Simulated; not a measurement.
All numbers below come from DFT PBE, scalar-relativistic, plane waves, PAW. All cells share a 420 eV cutoff and Γ-centred k meshes spaced at most about 0.3 Å⁻¹ (about 0.25 or finer for metals, 2π included). No spin polarisation.

All energies are static (0 K, no zero-point motion).

Compare these two cells of Mo₃Os, each relaxed at this level.

A.

Space group Pm-3n (No. 223). a = 4.990 Å, b = 4.990 Å, c = 4.990 Å, α = 90.00°, β = 90.00°, γ = 90.00°
```json
{"atom": "Mo", "site": "6c", "symmetry": "-4m.2", "x": "0.2500", "y": "0.0000", "z": "0.5000"}
{"atom": "Os", "site": "2a", "symmetry": "m-3.", "x": "0.0000", "y": "0.0000", "z": "0.0000"}
```

B.

Space group P6_3/mmc (No. 194). a = 5.620 Å, b = 5.620 Å, c = 4.534 Å, α = 90.00°, β = 90.00°, γ = 120.00°
| atom | site | symmetry | x | y | z |
| --- | --- | --- | --- | --- | --- |
| Mo | 6h | mm2 | 0.8316 | 0.6631 | 0.2500 |
| Os | 2c | -6m2 | 0.3333 | 0.6667 | 0.2500 |

Problem. Which is lower in energy, and by how much?

Solution. A is lower, by 245 meV/atom. A has the A15 type, space group Pm-3n (No. 223), 15.5 Å³/atom and no gap on its mesh; B has the Ni3Sn (D0_19) type, space group P6_3/mmc (No. 194), 15.5 Å³/atom and no gap. Counting all near atoms (those within 1.25 times the shortest distance at each site; a plus sign parts nearer from farther groups), A has Mo 2+12, Os 12 and B has Mo 12, Os 12. In A, Mo has 2 Mo at 2.49 Å, 4 Os at 2.79 Å and 8 Mo at 3.06 Å; Os has 12 Mo at 2.79 Å. In B, Mo is surrounded by 4 Os at 2.78–2.81 Å and 8 Mo at 2.78–2.84 Å; around Os lie 12 Mo at 2.78–2.81 Å. Origin: A, reached from a cell as deposited in COD, among other starts; B, invented.

These runs have no spin–orbit coupling, which can matter for Os. Cells relaxed within their symmetry can be saddle points.
